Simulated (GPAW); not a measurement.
# ZnS (Wurtzite-2H) (P6_3mc) in GPAW: further runs

The runs below take ZnS (Wurtzite-2H) through relaxation of cell and atoms, single point, with revPBE+D4, PBE.

All numbers are computed with GPAW 26.7.0; they aren't measurements. Logs are shortened: lines on timing, memory, paths and dates and some standing lists are left out, and cuts for length are marked. The log counts tension as positive stress, the text compression.

**Measured values to compare with.**

A printed reference work, monograph reports, for a bulk crystal of ZnS at 4 K: band gap 3.911 eV (direct).

The results are compared with them further down.

### 1 The crystal as given

Symmetry: P6_3mc, No. 186, hexagonal system. Conventional cell: a = 3.811 Å, b = 3.811 Å, c = 6.234 Å, α = 90.00°, β = 90.00°, γ = 120.00°. Around Zn (site symmetry 3m) lie 4 S at 2.31 to 2.40 Å. S (site symmetry 3m) has 4 Zn at 2.31 to 2.40 Å as nearest neighbours.

### 2 Relaxation of cell and atoms, revPBE+D4

run.py

```python
from ase import Atoms
from ase.calculators.mixing import SumCalculator
from ase.filters import FrechetCellFilter
from ase.io import write
from ase.optimize import LBFGS
from dftd4.ase import DFTD4
from gpaw import GPAW, PW

atoms = Atoms(['Zn', 'Zn', 'S', 'S'],
              cell=[[3.811, 0.0, 0.0],
                    [-1.9055, 3.3004228138, 0.0],
                    [0.0, 0.0, 6.234]],
              scaled_positions=[[0.6666666667, 0.3333333333, 0.5],
                                [0.3333333333, 0.6666666667, 0.0],
                                [0.6666666667, 0.3333333333, 0.885],
                                [0.3333333333, 0.6666666667, 0.385]],
              pbc=True)

calc = GPAW(mode=PW(600),
            xc='revPBE',
            kpts={'size': (8, 8, 5), 'gamma': True},
            occupations={'name': 'fermi-dirac', 'width': 0.05},
            nbands=31,
            convergence={'density': 1e-05, 'forces': 0.0001},
            maxiter=150,
            txt='gpaw.txt')
atoms.calc = SumCalculator([calc, DFTD4(method='revpbe')])
opt = LBFGS(FrechetCellFilter(atoms), trajectory='relax.traj', logfile='-')
done = opt.run(fmax=0.02, steps=100)
calc.write('gs.gpw')
write('result.traj', atoms)
print('Converged:', done)
print('Cell:', atoms.cell.cellpar().round(4))
print('Volume:', round(atoms.get_volume(), 4))
print(atoms.get_scaled_positions().round(5))
```

Potentials or basis: the program's PAW data sets (release 1.2.1) made for this functional, pw.

Started as:

```
OMP_NUM_THREADS=1 python run.py
```

gpaw.txt:

```text
__  _  _
 | _ |_)|_||  |
 |__||  | ||/\| - 26.7.0

Input parameters:
  mode=PW(ecut=600.0),
  convergence={'density': 1e-05, 'forces': 0.0001},
  kpts=MonkhorstPack(size=(8, 8, 5), gamma=True),
  maxiter=150,
  nbands=31,
  occupations=Occupations(name='fermi-dirac', width=0.05),
  xc=XC(name='revPBE')

Diagonalizing LCAO Hamiltonian
Converting LCAO to pw mode

            S

            Zn
        S

        Zn

Atoms  # Å, Bohr magnetons
|   | symbol |         x |        y |        z |    initial magnetic moments |
|---|--------|-----------|----------|----------|-----------------------------|
| 0 |     Zn |  1.905500 | 1.100141 | 3.117000 | ( 0.0000,  0.0000,  0.0000) |
| 1 |     Zn | -0.000000 | 2.200282 | 0.000000 | ( 0.0000,  0.0000,  0.0000) |
| 2 |      S |  1.905500 | 1.100141 | 5.517090 | ( 0.0000,  0.0000,  0.0000) |
| 3 |      S | -0.000000 | 2.200282 | 2.400090 | ( 0.0000,  0.0000,  0.0000) |

Unit cell  # Å
| periodic |         x |        y |        z |  lengths |     angles |
|----------|-----------|----------|----------|----------|------------|
|      yes |  3.811000 | 0.000000 | 0.000000 | 3.811000 |  90.000000 |
|      yes | -1.905500 | 3.300423 | 0.000000 | 3.811000 |  90.000000 |
|      yes |  0.000000 | 0.000000 | 6.234000 | 6.234000 | 120.000000 |

Number of symmetries: 6
Symmetry operations  # r_c * U_cc + t_c -> r_c
|   | kind |            matrix            |
|---|------|------------------------------|
| 0 |  σ   |  1, 1, 0,  0,-1, 0,  0, 0, 1 |
| 1 |  E   |  1, 0, 0,  0, 1, 0,  0, 0, 1 |
| 2 |  C3  |  0, 1, 0, -1,-1, 0,  0, 0, 1 |
| 3 |  σ   |  0,-1, 0, -1, 0, 0,  0, 0, 1 |
| 4 |  σ   | -1, 0, 0,  1, 1, 0,  0, 0, 1 |
| 5 |  C3  | -1,-1, 0,  1, 0, 0,  0, 0, 1 |

BZ-sampling:
  Number of BZ points: 320
  Number of IBZ points: 40

  Monkhorst-Pack size: [8, 8, 5]
  Monkhorst-Pack shift: [0.0625, 0.0625, 0.0]

K-points  # in reciprocal-cell coordinates
|     |                                coordinates |     weight |
|-----|--------------------------------------------|------------|
|   0 | (  0.00000000,   0.00000000,   0.00000000) | 0.00312500 |
|   1 | (  0.00000000,   0.00000000,   0.20000000) | 0.00625000 |
|   2 | (  0.00000000,   0.00000000,   0.40000000) | 0.00625000 |
|   3 | (  0.12500000,   0.00000000,  -0.40000000) | 0.01875000 |
|   4 | (  0.12500000,   0.00000000,  -0.20000000) | 0.01875000 |
|   5 | (  0.12500000,   0.00000000,   0.00000000) | 0.01875000 |
|   6 | (  0.12500000,   0.00000000,   0.20000000) | 0.01875000 |
|   7 | (  0.12500000,   0.00000000,   0.40000000) | 0.01875000 |
|   8 | (  0.25000000,  -0.12500000,   0.00000000) | 0.01875000 |
|   9 | (  0.25000000,  -0.12500000,   0.20000000) | 0.03750000 |
| ... |                                            |            |
|  39 | (  0.50000000,   0.50000000,   0.40000000) | 0.01875000 |

Plane wave coefficients: 2643
Cutoff: 600.0 eV

Spin-components: 1 (collinear spins)
Bands:           31
Projectors:      22
Spin-degeneracy: 2
Datatype:        complex128
[... 187 lines left out ...]
        Zn

Atoms  # Å, Bohr magnetons
|   | symbol |         x |        y |        z |    initial magnetic moments |
|---|--------|-----------|----------|----------|-----------------------------|
| 0 |     Zn |  1.905355 | 1.100057 | 3.118471 | ( 0.0000,  0.0000,  0.0000) |
| 1 |     Zn | -0.000000 | 2.200114 | 0.004833 | ( 0.0000,  0.0000,  0.0000) |
| 2 |      S |  1.905355 | 1.100057 | 5.506306 | ( 0.0000,  0.0000,  0.0000) |
| 3 |      S | -0.000000 | 2.200114 | 2.392669 | ( 0.0000,  0.0000,  0.0000) |

Unit cell  # Å
| periodic |         x |         y |         z |  lengths |     angles |
|----------|-----------|-----------|-----------|----------|------------|
|      yes |  3.810710 | -0.000000 | -0.000000 | 3.810710 |  90.000000 |
|      yes | -1.905355 |  3.300171 |  0.000000 | 3.810710 |  90.000000 |
|      yes | -0.000000 |  0.000000 |  6.227276 | 6.227276 | 120.000000 |

Number of symmetries: 6
Symmetry operations  # r_c * U_cc + t_c -> r_c
|   | kind |            matrix            |
|---|------|------------------------------|
| 0 |  σ   |  1, 1, 0,  0,-1, 0,  0, 0, 1 |
| 1 |  E   |  1, 0, 0,  0, 1, 0,  0, 0, 1 |
| 2 |  C3  |  0, 1, 0, -1,-1, 0,  0, 0, 1 |
| 3 |  σ   |  0,-1, 0, -1, 0, 0,  0, 0, 1 |
| 4 |  σ   | -1, 0, 0,  1, 1, 0,  0, 0, 1 |
| 5 |  C3  | -1,-1, 0,  1, 0, 0,  0, 0, 1 |

BZ-sampling:
  Number of BZ points: 320
  Number of IBZ points: 40

  Monkhorst-Pack size: [8, 8, 5]
  Monkhorst-Pack shift: [0.0625, 0.0625, 0.0]

K-points  # in reciprocal-cell coordinates
|     |                                coordinates |     weight |
|-----|--------------------------------------------|------------|
|   0 | (  0.00000000,   0.00000000,   0.00000000) | 0.00312500 |
|   1 | (  0.00000000,   0.00000000,   0.20000000) | 0.00625000 |
|   2 | (  0.00000000,   0.00000000,   0.40000000) | 0.00625000 |
|   3 | (  0.12500000,   0.00000000,  -0.40000000) | 0.01875000 |
|   4 | (  0.12500000,   0.00000000,  -0.20000000) | 0.01875000 |
|   5 | (  0.12500000,   0.00000000,   0.00000000) | 0.01875000 |
|   6 | (  0.12500000,   0.00000000,   0.20000000) | 0.01875000 |
|   7 | (  0.12500000,   0.00000000,   0.40000000) | 0.01875000 |
|   8 | (  0.25000000,  -0.12500000,   0.00000000) | 0.01875000 |
|   9 | (  0.25000000,  -0.12500000,   0.20000000) | 0.03750000 |
| ... |                                            |            |
|  39 | (  0.50000000,   0.50000000,   0.40000000) | 0.01875000 |

Plane wave coefficients: 2639
Cutoff: 600.0 eV

Spin-components: 1 (collinear spins)
Bands:           31
Projectors:      22
Spin-degeneracy: 2
Datatype:        complex128
[... 159 lines left out ...]
Gap: 2.375 eV
Transition (v -> c):
  (s=0, k=0, n=17, [0.00, 0.00, 0.00]) -> (s=0, k=0, n=18, [0.00, 0.00, 0.00])
No difference between direct/indirect transitions

Stress tensor  # eV/Ang^3
|         x |         y |         z |
|-----------|-----------|-----------|
| -0.031987 | -0.000000 |  0.000000 |
| -0.000000 | -0.031987 |  0.000000 |
|  0.000000 |  0.000000 | -0.020518 |

Forces  # eV/Ang
|        x |        y |        z |
|----------|----------|----------|
|  0.00000 | -0.00000 |  0.28767 |  # Zn   0
| -0.00000 |  0.00000 |  0.28772 |  # Zn   1
| -0.00000 |  0.00000 | -0.28762 |  # S    2
| -0.00000 |  0.00000 | -0.28764 |  # S    3

Diagonalizing LCAO Hamiltonian
Converting LCAO to pw mode

            S

            Zn
        S

        Zn

Atoms  # Å, Bohr magnetons
|   | symbol |         x |        y |        z |    initial magnetic moments |
|---|--------|-----------|----------|----------|-----------------------------|
| 0 |     Zn |  1.903644 | 1.099069 | 3.127150 | ( 0.0000,  0.0000,  0.0000) |
| 1 |     Zn | -0.000000 | 2.198139 | 0.033444 | ( 0.0000,  0.0000,  0.0000) |
| 2 |      S |  1.903644 | 1.099069 | 5.442432 | ( 0.0000,  0.0000,  0.0000) |
| 3 |      S | -0.000000 | 2.198139 | 2.348722 | ( 0.0000,  0.0000,  0.0000) |

Unit cell  # Å
| periodic |         x |         y |         z |  lengths |     angles |
|----------|-----------|-----------|-----------|----------|------------|
|      yes |  3.807288 | -0.000000 | -0.000000 | 3.807288 |  90.000000 |
|      yes | -1.903644 |  3.297208 |  0.000000 | 3.807288 |  90.000000 |
|      yes | -0.000000 |  0.000000 |  6.187421 | 6.187421 | 120.000000 |

Number of symmetries: 2
Symmetry operations  # r_c * U_cc + t_c -> r_c
|   | kind |            matrix            |
|---|------|------------------------------|
| 0 |  E   |  1, 0, 0,  0, 1, 0,  0, 0, 1 |
| 1 |  σ   |  0,-1, 0, -1, 0, 0,  0, 0, 1 |

BZ-sampling:
  Number of BZ points: 320
  Number of IBZ points: 93
[... 1150 lines left out ...]
Stress tensor  # eV/Ang^3
|         x |         y |         z |
|-----------|-----------|-----------|
| -0.035287 | -0.000000 |  0.000000 |
| -0.000000 | -0.035287 | -0.000000 |
|  0.000000 | -0.000000 | -0.037263 |

Forces  # eV/Ang
|        x |        y |        z |
|----------|----------|----------|
| -0.00000 |  0.00000 |  0.00601 |  # Zn   0
|  0.00000 | -0.00000 |  0.00603 |  # Zn   1
| -0.00000 |  0.00000 | -0.00602 |  # S    2
|  0.00000 | -0.00000 | -0.00592 |  # S    3

Interpolating wave functions to new cell

           S

           Zn
        S

        Zn

Atoms  # Å, Bohr magnetons
|   | symbol |        x |        y |        z |    initial magnetic moments |
|---|--------|----------|----------|----------|-----------------------------|
| 0 |     Zn | 1.892802 | 1.092811 | 3.145936 | ( 0.0000,  0.0000,  0.0000) |
| 1 |     Zn | 0.000001 | 2.185620 | 0.035293 | ( 0.0000,  0.0000,  0.0000) |
| 2 |      S | 1.892803 | 1.092810 | 5.470555 | ( 0.0000,  0.0000,  0.0000) |
| 3 |      S | 0.000000 | 2.185621 | 2.359935 | ( 0.0000,  0.0000,  0.0000) |

Unit cell  # Å
| periodic |         x |         y |         z |  lengths |     angles |
|----------|-----------|-----------|-----------|----------|------------|
|      yes |  3.785606 |  0.000000 |  0.000000 | 3.785606 |  90.000000 |
|      yes | -1.892803 |  3.278431 | -0.000000 | 3.785606 |  90.000000 |
|      yes |  0.000000 | -0.000000 |  6.221283 | 6.221283 | 119.999997 |

Number of symmetries: 2
Symmetry operations  # r_c * U_cc + t_c -> r_c
|   | kind |            matrix            |
|---|------|------------------------------|
| 0 |  E   |  1, 0, 0,  0, 1, 0,  0, 0, 1 |
| 1 |  σ   |  0,-1, 0, -1, 0, 0,  0, 0, 1 |

BZ-sampling:
  Number of BZ points: 320
  Number of IBZ points: 93

  Monkhorst-Pack size: [8, 8, 5]
  Monkhorst-Pack shift: [0.0625, 0.0625, 0.0]

K-points  # in reciprocal-cell coordinates
|     |                                coordinates |     weight |
|-----|--------------------------------------------|------------|
|   0 | (  0.00000000,   0.00000000,   0.00000000) | 0.00312500 |
|   1 | (  0.00000000,   0.00000000,   0.20000000) | 0.00625000 |
|   2 | (  0.00000000,   0.00000000,   0.40000000) | 0.00625000 |
|   3 | (  0.12500000,  -0.12500000,  -0.40000000) | 0.00625000 |
|   4 | (  0.12500000,  -0.12500000,  -0.20000000) | 0.00625000 |
|   5 | (  0.12500000,  -0.12500000,   0.00000000) | 0.00625000 |
|   6 | (  0.12500000,  -0.12500000,   0.20000000) | 0.00625000 |
|   7 | (  0.12500000,  -0.12500000,   0.40000000) | 0.00625000 |
|   8 | (  0.12500000,   0.00000000,  -0.40000000) | 0.01250000 |
|   9 | (  0.12500000,   0.00000000,  -0.20000000) | 0.01250000 |
| ... |                                            |            |
|  92 | (  0.50000000,   0.50000000,   0.40000000) | 0.00625000 |
[... 167 lines left out ...]
Gap: 2.390 eV
Transition (v -> c):
  (s=0, k=0, n=17, [0.00, 0.00, 0.00]) -> (s=0, k=0, n=18, [0.00, 0.00, 0.00])
No difference between direct/indirect transitions

Stress tensor  # eV/Ang^3
|         x |         y |         z |
|-----------|-----------|-----------|
| -0.034975 |  0.000000 |  0.000000 |
|  0.000000 | -0.034975 | -0.000000 |
|  0.000000 | -0.000000 | -0.034725 |

Forces  # eV/Ang
|        x |        y |        z |
|----------|----------|----------|
|  0.00001 | -0.00001 | -0.00605 |  # Zn   0
| -0.00001 |  0.00001 | -0.00593 |  # Zn   1
|  0.00001 | -0.00001 |  0.00621 |  # S    2
| -0.00001 |  0.00001 |  0.00590 |  # S    3

# Writing to gs.gpw (mode='')
```

Wall time 13 min (1 thread of Arm Neoverse V2, shared host); peak memory 0.63 GiB.

Results:

```
Free energy                            : -14.8384 eV
Relaxed volume                         : 19.30 Å³/atom
Relaxed cell                           : a = 3.786 Å, b = 3.786 Å, c = 6.221 Å, α = 90.00°, β = 90.00°, γ = 120.00°
Space group after relaxing (to 0.05 Å) : P6_3mc (No. 186)
Energy gained by relaxing              : 6.7 meV/atom
Ionic steps                            : 8
Pressure after relaxing                : 0.0 GPa
Band gap on the k mesh                 : 2.39 eV, direct
Dispersion energy per atom             : -0.569 eV
```

Step by step:
```csv
step,energy change (eV),largest force (eV/Å),pressure (GPa),volume (Å³)
1,0.0000,0.3387,-0.94,78.41
2,-0.0073,0.2897,-0.90,78.31
3,-0.0239,0.0727,-0.41,77.67
4,-0.0250,0.0083,-0.48,77.74
5,-0.0252,0.0087,-0.42,77.68
6,-0.0264,0.0116,0.17,77.07
7,-0.0264,0.0110,0.16,77.07
8,-0.0269,0.0008,0.01,77.21
```

Final structure:
```
CELL_PARAMETERS angstrom
3.78561 0.00000 0.00000
-1.89280 3.27843 0.00000
0.00000 0.00000 6.22128
ATOMIC_POSITIONS crystal
Zn 0.66667 0.33333 0.50567
Zn 0.33333 0.66667 0.00567
S 0.66667 0.33333 0.87933
S 0.33333 0.66667 0.37933
```

Levels at points of the mesh, in eV from the valence-band top:
```csv
k point,band 14,band 15,band 16,band 17,band 18,band 19,band 20,band 21,band 22,band 23
"(0.00, 0.00, 0.00)",-0.91,-0.91,-0.09,0.00,0.00,2.39,3.24,6.33,6.33,6.56
"(0.50, 0.00, 0.00)",-4.15,-3.34,-2.28,-1.73,-0.90,3.74,4.36,5.16,6.91,7.51
"(0.50, 0.50, 0.00)",-4.15,-3.34,-2.28,-1.73,-0.90,3.74,4.36,5.16,6.91,7.51
```

Caveat: the real-space grid changes only in steps as the cell moves.

### 3 Single point, PBE

run.py

```python
from ase.dft.bandgap import bandgap
from ase.io import read, write
from ase.units import Bohr, GPa
from gpaw import GPAW, PW
from gpaw.elf import elf_from_dft_calculation

atoms = read('ZnS.xyz')

calc = GPAW(mode=PW(600),
            xc='PBE',
            kpts={'size': (8, 8, 5), 'gamma': True},
            occupations={'name': 'methfessel-paxton', 'order': 0, 'width': 0.028999999999999998},
            nbands=31,
            convergence={'density': 1e-05, 'energy': 1e-05},
            maxiter=150,
            txt='gpaw.txt')
atoms.calc = calc
energy = atoms.get_potential_energy()
forces = atoms.get_forces()
stress = atoms.get_stress()
calc.write('gs.gpw')
write('result.traj', atoms)
print(f'Energy: {energy:.6f} eV')
print('Forces (eV/A):')
print(forces.round(4))
print('Stress (GPa):', (stress / GPa).round(3))
print('Fermi level:', round(calc.get_fermi_level(), 4), 'eV')
print(f'Gap: {bandgap(calc)[0]:.4f} eV, direct: {bandgap(calc, direct=True)[0]:.4f} eV')

# fields on the real-space grid
write('density.cube', atoms, data=calc.get_pseudo_density() * Bohr**3)
write('potential.cube', atoms, data=calc.get_electrostatic_potential())
write('elf.cube', atoms, data=elf_from_dft_calculation(calc).data)
```

ZnS.xyz

```xyz
4
Lattice="3.8110000000 0.0000000000 0.0000000000 -1.9055000000 3.3004228138 0.0000000000 0.0000000000 0.0000000000 6.2340000000" Properties=species:S:1:pos:R:3 pbc="T T T"
Zn     1.9055000002      1.1001409378      3.1170000000
Zn    -0.0000000002      2.2002818760      0.0000000000
S      1.9055000002      1.1001409378      5.5170900000
S     -0.0000000002      2.2002818760      2.4000900000
```

Potentials or basis: GPAW PAW data sets (gpaw-data 1.2.1), pw.

Started as:

```
OMP_NUM_THREADS=1 python run.py
```

Wall time 55 s (1 thread of Arm Neoverse V2, shared host); peak memory 0.23 GiB.

The run converged. Its results:

- Free energy: -13.8062 eV
- Pressure: 2.4 GPa
- Largest force: 0.328 eV/Å
- Band gap on the k mesh: 2.24 eV, direct

Forces on the atoms (eV/Å):
```
Zn   0.000  0.000  0.328
Zn   0.000  0.000  0.328
S    0.000  0.000 -0.328
S    0.000  0.000 -0.328
```

Stress tensor (GPa, compression positive):
```
3.07 0.00 0.00
0.00 3.07 0.00
0.00 0.00 0.95
```

Levels at points of the mesh, in eV from the valence-band top:
```csv
k point,band 14,band 15,band 16,band 17,band 18,band 19,band 20,band 21,band 22,band 23
"(0.00, 0.00, 0.00)",-0.86,-0.86,-0.01,-0.01,0.00,2.24,2.99,6.28,6.28,6.58
"(0.50, 0.50, 0.00)",-4.21,-3.15,-2.25,-1.56,-0.98,3.61,4.26,5.17,7.10,7.40
```

### 4 Single point, PBE

run.py

```python
from ase.dft.bandgap import bandgap
from ase.io import read, write
from ase.units import GPa
from gpaw import GPAW, PW

atoms = read('POSCAR')

calc = GPAW(mode=PW(600),
            xc='PBE',
            kpts={'size': (8, 8, 5), 'gamma': True},
            occupations={'name': 'methfessel-paxton', 'order': 0, 'width': 0.03},
            nbands=31,
            convergence={'density': 1e-05, 'energy': 1e-05},
            maxiter=150,
            txt='gpaw.txt')
atoms.calc = calc
energy = atoms.get_potential_energy()
forces = atoms.get_forces()
stress = atoms.get_stress()
calc.write('gs.gpw')
write('result.traj', atoms)
print(f'Energy: {energy:.6f} eV')
print('Forces (eV/A):')
print(forces.round(4))
print('Stress (GPa):', (stress / GPa).round(3))
print('Fermi level:', round(calc.get_fermi_level(), 4), 'eV')
print(f'Gap: {bandgap(calc)[0]:.4f} eV, direct: {bandgap(calc, direct=True)[0]:.4f} eV')
```

POSCAR

```
ZnS
1.0
    3.8110000000      0.0000000000      0.0000000000
   -1.9055000000      3.3004228138      0.0000000000
    0.0000000000      0.0000000000      6.2340000000
Zn S
2 2
Direct
    0.6666666667      0.3333333333      0.5000000000
    0.3333333333      0.6666666667      0.0000000000
    0.6666666667      0.3333333333      0.8850000000
    0.3333333333      0.6666666667      0.3850000000
```

Started as:

```
OMP_NUM_THREADS=1 python run.py
```

It took 54 s on 1 thread of Arm Neoverse V2, shared host; peak memory 0.23 GiB.

The run converged. Its results:

| Property | Result |
| --- | --- |
| Free energy | -13.8062 eV |
| Pressure | 2.4 GPa |
| Largest force | 0.328 eV/Å |
| Band gap on the k mesh | 2.24 eV, direct |

Forces on the atoms (eV/Å):
```
Zn   0.000  0.000  0.328
Zn   0.000  0.000  0.328
S    0.000  0.000 -0.328
S    0.000  0.000 -0.328
```

Stress tensor (GPa, compression positive):
```
3.07 0.00 0.00
0.00 3.07 0.00
0.00 0.00 0.95
```

Levels at points of the mesh, in eV from the valence-band top:
```csv
k point,band 16,band 17,band 18,band 19,band 20,band 21
"(0.00, 0.00, 0.00)",-0.01,-0.01,0.00,2.24,2.99,6.28
"(0.50, 0.50, 0.00)",-2.25,-1.56,-0.98,3.61,4.26,5.17
```

### 5 Summary

```tsv
task	level	potentials or basis	cell	smearing	optimizer	fmax	max steps	convergence	gap on the mesh (eV)	pressure (GPa)	largest force (eV/Å)
relaxation of cell and atoms	revPBE+D4	the program's PAW data sets (release 1.2.1) made for this functional, pw	relaxed	fermi-dirac 0.05 eV	LBFGS	0.02 eV/Å	100	density=1e-05 forces=0.0001	2.39	0.0	-
single point	PBE	GPAW PAW data sets (gpaw-data 1.2.1), pw	as given	gaussian 0.029 eV	-	-	-	-	2.24	2.4	0.33
single point	PBE	GPAW PAW data sets (gpaw-data 1.2.1), pw	as given	gaussian 0.03 eV	-	-	-	-	2.24	2.4	0.33
```

Alike in all rows: no spin polarisation; k mesh 8 × 8 × 5; cutoff (eV) 600.

Caveats: the real-space grid changes only in steps as the cell moves (some runs).

Absolute energies hang on the potentials; compare differences alone.

### 6 Comparison with measurements

Step 3. Measured gap of ZnS: 3.911 eV (direct; 4 K; a printed reference work, monograph). This calculation gives 2.24 eV (-1.67 eV). The value is that of PBE, without temperature or zero-point motion. Semilocal functionals fall short of measured gaps as a rule.

Step 4. Measured gap of ZnS: 3.911 eV (direct; 4 K; a printed reference work, monograph). This calculation gives 2.24 eV (-1.67 eV). The value is that of PBE, without temperature or zero-point motion. Semilocal functionals fall short of measured gaps as a rule.
